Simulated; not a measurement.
## Perturbing Sn7Ir3

Base: a COD entry, ions relaxed with PBE at fixed cell.

```xyz
20
Lattice="-4.6764 4.6764 4.6764 4.6764 -4.6764 4.6764 4.6764 4.6764 -4.6764" Properties=species:S:1:pos:R:3 pbc="T T T"
Sn    2.3382    0.0000    4.6764
Sn    0.0000    2.3382    4.6764
Sn    2.3382    4.6764    0.0000
Sn    4.6764    2.3382    0.0000
Sn    4.6765    0.0000    2.3382
Sn    0.0000    4.6765    2.3382
Sn    1.5445    1.5445    1.5445
Sn   -1.5445    1.5445    1.5445
Sn    3.1319    3.1319   -3.1319
Sn    1.5445   -1.5445    1.5445
Sn   -3.1319    3.1319    3.1319
Sn    3.1319    3.1319    3.1319
Sn    3.1319   -3.1319    3.1319
Sn    1.5445    1.5445   -1.5445
Ir    3.2035    0.0000    0.0000
Ir    0.0000    3.2035    0.0000
Ir    6.1494    0.0000    0.0000
Ir    0.0000    6.1494    0.0000
Ir    0.0000    0.0000    3.2035
Ir    0.0000    0.0000    6.1494
```

Atoms are numbered from 1 in the order listed; like atoms form one site, named after its first atom.

Method: Kohn–Sham DFT, PBE, plane waves and PAW, scalar-relativistic, 420 eV cutoff, Γ-centred 5×5×5 k-points, Fermi–Dirac smearing 0.05 eV.

Task: Variant: atom 20 (Ir) moved by 0.10 Å along (0.100, 0.000, 0.000) Å. What happens to the gradients (10²¹ V/m²)?

Result: 

```
site   atoms  V_zz base  η base  V_zz variant  η variant
 Sn1       1     -10.59    0.00        -11.88       0.19
 Sn2    2, 4     -10.59    0.00        -10.61       0.08
 Sn3       3     -10.59    0.00        -10.37       0.31
 Sn5       5     -10.59    0.00        -10.60       0.00
 Sn6       6     -10.59    0.00        -10.61       0.00
 Sn7   7, 10       1.50    0.00          1.83       0.03
 Sn8    8, 9       1.50    0.00          1.20       0.08
Sn11  11, 14       1.50    0.00         -3.16       0.63
Sn12  12, 13       1.50    0.00          2.38       0.68
Ir15      15      -0.68    0.00         -1.13       0.68
Ir16  16, 18      -0.68    0.00          0.87       0.98
Ir17      17      -0.68    0.00          0.88       0.36
Ir19      19      -0.68    0.00         -0.84       0.31
Ir20      20      -0.68    0.00         -0.79       0.17
```

The largest change of V_zz along a kept axis is on Sn1, from -10.59 to -11.88. In per cent, |V_zz| changes by -2 to +12 on Sn (all sites that start above 2). Where |V_zz| stays above 0.1 and the axes keep their order, η moves most on Ir15, from 0.00 to 0.68. On Sn12, Sn11, Ir17, Ir16 the largest principal value lies along another axis in the second run, so the two V_zz can't be compared directly. The number of symmetry-distinct sites goes from 3 to 14.

At this cell the PBE pressure is 7 GPa, so with PBE the cell would grow if it were relaxed. With no gap above 0.1 eV, as in a metal, the gradients can converge slowly in k. Spin–orbit coupling is left out, which by the program's warning shifts gradients at and beside heavy atoms such as Ir by some per cent, and by up to a factor of two.
For the variant: The atoms aren't relaxed after the move (largest force 1.2 eV/Å).

Of two timed runs behind this (inputs of 20 atoms), the shorter needed 42 s of wall time and the longer 2.8 min, on 4 threads of Arm Neoverse V1. Launch command: `dft run input.yaml --threads 4 --pin off --max-ram 8192MiB --backend cpu --events-out ev --progress --plain --runs-dir out`. The hosts were shared, so the times are rough. The program was a development build.
